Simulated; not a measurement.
# VPO5: a single-point run

Aim: the field gradients at the nuclei of VPO5, from a sound single-point run.

Method: DFT, PBE, plane-wave PAW, default files, scalar-relativistic.

## (1) The system as given

Symmetry: Pnma, No. 62, orthorhombic system. The conventional cell has a = 7.578 Å, b = 6.163 Å, c = 7.072 Å, α = 90.00°, β = 90.00°, γ = 90.00°. V (site symmetry m) has 5 O at 1.60 to 1.91 Å as nearest neighbours. P (site symmetry m) has 4 O at 1.52 to 1.55 Å as nearest neighbours. O (site symmetry m) is surrounded by 1 P at 1.52 Å and 1 V at 1.91 Å. O (site symmetry 1) is surrounded by 1 P at 1.52 Å and 1 V at 1.89 Å. O (site symmetry m) has 1 V at 1.60 Å as nearest neighbours. Around O (site symmetry m) lie 1 P at 1.55 Å and 1 V at 1.84 Å.

Structure file:

```
V P O
1.0
     7.57808    0.00000    0.00000
     0.00000    6.16315    0.00000
     0.00000    0.00000    7.07199
V P O
4 4 20
Cartesian
  5.0838 1.5408 5.1924
  6.2834 4.6224 1.6565
  1.2947 1.5408 5.4155
  2.4943 4.6224 1.8795
  4.6966 4.6224 4.3839
  6.6705 1.5408 0.8479
  0.9076 4.6224 6.2241
  2.8814 1.5408 2.6881
  4.1617 1.5408 3.5147
  4.7402 3.3956 5.2847
  4.7402 5.8491 5.2847
  4.7794 4.6224 1.1187
  5.4249 1.5408 7.0043
  5.9422 4.6224 3.4683
  6.5877 1.5408 4.6546
  6.6270 0.3140 1.7487
  6.6270 2.7675 1.7487
  7.2055 4.6224 7.0507
  0.3726 1.5408 0.0213
  0.9511 3.3956 5.3233
  0.9511 5.8491 5.3233
  0.9904 4.6224 2.4173
  3.4164 4.6224 3.5573
  2.1531 4.6224 0.0677
  2.7987 1.5408 5.9533
  2.8379 0.3140 1.7873
  2.8379 2.7675 1.7873
  1.6359 1.5408 3.6037
```

## (2) Running it

File input.yaml:

```yaml
crystal:
  lattice:
    - [7.57808362, 0.0, 0.0]
    - [0.0, 6.16315276, 0.0]
    - [0.0, 0.0, 7.07198742]
  atoms:
    - { symbol: V, position: [0.67085028, 0.25, 0.73422737] }
    - { symbol: V, position: [0.82914972, 0.75, 0.23422737] }
    - { symbol: V, position: [0.17085028, 0.25, 0.76577263] }
    - { symbol: V, position: [0.32914972, 0.75, 0.26577263] }
    - { symbol: P, position: [0.61976571, 0.75, 0.61989461] }
    - { symbol: P, position: [0.88023429, 0.25, 0.11989461] }
    - { symbol: P, position: [0.11976571, 0.75, 0.88010539] }
    - { symbol: P, position: [0.38023429, 0.25, 0.38010539] }
    - { symbol: O, position: [0.54917056, 0.25, 0.49698642] }
    - { symbol: O, position: [0.62550817, 0.55095508, 0.74726897] }
    - { symbol: O, position: [0.62550817, 0.94904492, 0.74726897] }
    - { symbol: O, position: [0.63068669, 0.75, 0.15818088] }
    - { symbol: O, position: [0.71587218, 0.25, 0.99042895] }
    - { symbol: O, position: [0.78412782, 0.75, 0.49042895] }
    - { symbol: O, position: [0.86931331, 0.25, 0.65818088] }
    - { symbol: O, position: [0.87449183, 0.05095508, 0.24726897] }
    - { symbol: O, position: [0.87449183, 0.44904492, 0.24726897] }
    - { symbol: O, position: [0.95082944, 0.75, 0.99698642] }
    - { symbol: O, position: [0.04917056, 0.25, 0.00301358] }
    - { symbol: O, position: [0.12550817, 0.55095508, 0.75273103] }
    - { symbol: O, position: [0.12550817, 0.94904492, 0.75273103] }
    - { symbol: O, position: [0.13068669, 0.75, 0.34181912] }
    - { symbol: O, position: [0.45082944, 0.75, 0.50301358] }
    - { symbol: O, position: [0.28412782, 0.75, 0.00957105] }
    - { symbol: O, position: [0.36931331, 0.25, 0.84181912] }
    - { symbol: O, position: [0.37449183, 0.05095508, 0.25273103] }
    - { symbol: O, position: [0.37449183, 0.44904492, 0.25273103] }
    - { symbol: O, position: [0.21587218, 0.25, 0.50957105] }
kpoints:
  mp_grid: { grid: [3, 4, 3] }
scf:
  occupations: { method: fermi_dirac, width: 0.02 }
  max_iter: 50
hamiltonian:
  xc: pbe
  pseudopotentials: { kind: paw }
output:
  forces: true
  stress: true
  populations: true
  efg:
    quadrupole_moments_barn: { V: -0.052, O: -0.02558 }
    contact_densities: true
basis:
  ecutrho_ratio: 0
```

Started as:

```console
> dft run input.yaml --threads 1 --pin off --max-ram 2560MiB --backend cpu --events-out ev --progress --plain --runs-dir out
```

What it wrote:

```text
Error: invalid value for `basis.ecutrho_ratio`: must be in [1, 1024]; got 0
```

Run time: 0.05 s. Hardware: 1 thread of Arm Neoverse V2, shared host; peak memory 0.07 GiB.

## (3) Reading the log

The program refused the input before any cycle. The line that matters: «invalid value for `basis.ecutrho_ratio`: must be in [1, 1024]; got 0»

The suspect setting: basis.ecutrho_ratio is 0. The number typed is not permitted for that setting.

The cure: delete basis.ecutrho_ratio (the default then holds).

## (4) The mended run

Besides the cure, the input differs in scf.max_iter.

input.yaml: that of step 2 with these lines changed.

```diff
@@ -38,3 +38,2 @@
   occupations: { method: fermi_dirac, width: 0.02 }
-  max_iter: 50
 hamiltonian:
@@ -49,3 +48 @@
     contact_densities: true
-basis:
-  ecutrho_ratio: 0
```

Started as:

```console
> dft run input.yaml --threads 1 --pin off --max-ram 2560MiB --backend cpu --events-out ev --progress --plain --runs-dir out
```

From the output:

```text
[...]
Basis set: ecut = 420 eV, 6459 PW (Γ), exchange–correlation on 108×90×96 points (8 copies of the dense FFT grid, shifted against one another)
[...]
k-points: 12 of 36
[...]
SCF iter   1: F=—  HF=-26034.009421 eV  |F-HF|=—  |Δ(HF+E_count)|=         —  Δρ=4.62e-3  dr2=5.47e-2  ethr=1.77e-3  ⟨swp⟩=6.2  Hψ=6429  notcnv=0  defer=84
preconditioner: auto → Resta (q_TF=auto, 2.492 Å⁻¹)  ε∞=5.3  [insulator: Δε(μ)=1.822 eV  Ē_g=12.392 eV  σ=0.020 eV  W_gap=1.00  n_scr=86 (ndim 8)  ℏωp=25.8 eV  f_vac=0.136  D(μ)=0.00/eV (n_scr^D=0)  ε∞_Penn≈5.3]
SCF iter   2: F=—  HF=-26034.004314 eV  |F-HF|=—  |Δ(HF+E_count)|=   5.11e-3  Δρ=2.63e-3  dr2=1.44e-2  ethr=2.85e-5  ⟨swp⟩=3.8  Hψ=3340  notcnv=0  defer=288
[...]
SCF iter   8: F=—  HF=-26034.004527 eV  |F-HF|=—  |Δ(HF+E_count)|=   1.49e-6  Δρ=1.32e-5  dr2=5.78e-7  ethr=2.63e-9  ⟨swp⟩=2.7  Hψ=2080  notcnv=0  defer=288
SCF iter   9: F=-26034.004527 eV  HF=-26034.004527 eV  |F-HF|=2.07e-8  |Δ(HF+E_count)|=   4.71e-7  Δρ=4.13e-6  dr2=7.21e-8  ethr=5.21e-11  ⟨swp⟩=13.4  Hψ=8714  notcnv=0
[...]
SCF converged after 9 iterations
Free energy (F): -26034.004527 eV
[...]
E sigma→0 (E₀):  -26034.004527 eV
Fermi energy:    5.292814 eV
[...]
  P = ⅓ Tr σ = 5.6262 GPa (56.262 kbar)
[...]
```

It took 57 s on 1 thread of Arm Neoverse V2, shared host; peak memory 0.8 GiB.

The printed gradients, by site:

```tsv
site	atoms	first shell	V_zz (10²¹ V/m²)	η	C_Q (MHz)
V	1, 2, 3, 4	5 O at 1.60–1.91 Å	-1.55	0.93	1.95 (⁵¹V)
P	5, 6, 7, 8	4 O at 1.52–1.55 Å	1.37	0.72	–
O9	9, 18, 19, 23	1 P at 1.52 Å, 1 V at 1.91 Å, angle 152°	9.70	0.09	-6.00 (¹⁷O)
O10	10, 11, 16, 17, …	1 P at 1.52 Å, 1 V at 1.89 Å, angle 140°	9.73	0.29	-6.02 (¹⁷O)
O12	12, 15, 22, 25	1 V at 1.60 Å; also 1 V at 2.41 Å, 1 P at 3.27 Å	-1.44	0.44	0.892 (¹⁷O)
O13	13, 14, 24, 28	1 P at 1.55 Å, 1 V at 1.84 Å, angle 137°	8.99	0.08	-5.56 (¹⁷O)
```

V_zz is the principal component of the electric field gradient with the largest magnitude, η = (V_xx − V_yy)/V_zz and C_Q = eQV_zz/h. Q values from Pyykkö, Mol. Phys. 116, 1328 (2018). A dash under C_Q marks elements without a common quadrupolar isotope.

## (5) Results

```
                           quantity                    value
                          first try                  refused
                              cause       value out of range
                         second try  converged, 9 SCF cycles
energy (zero set by the potentials)           -26034.0045 eV
                           pressure                 5.63 GPa
                    gap on the mesh                  1.74 eV
                      largest force               0.671 eV/Å
               largest V_zz in size  9.73 × 10²¹ V/m² at O10
```

**Reading.** The second try converges in 9 SCF cycles. The largest force in the second run is 0.671 eV/Å, so the atoms are not at their relaxed places.

The gaps are Kohn-Sham values of a semilocal functional, not quasiparticle or optical gaps. Such gaps usually fall short of the measured ones.
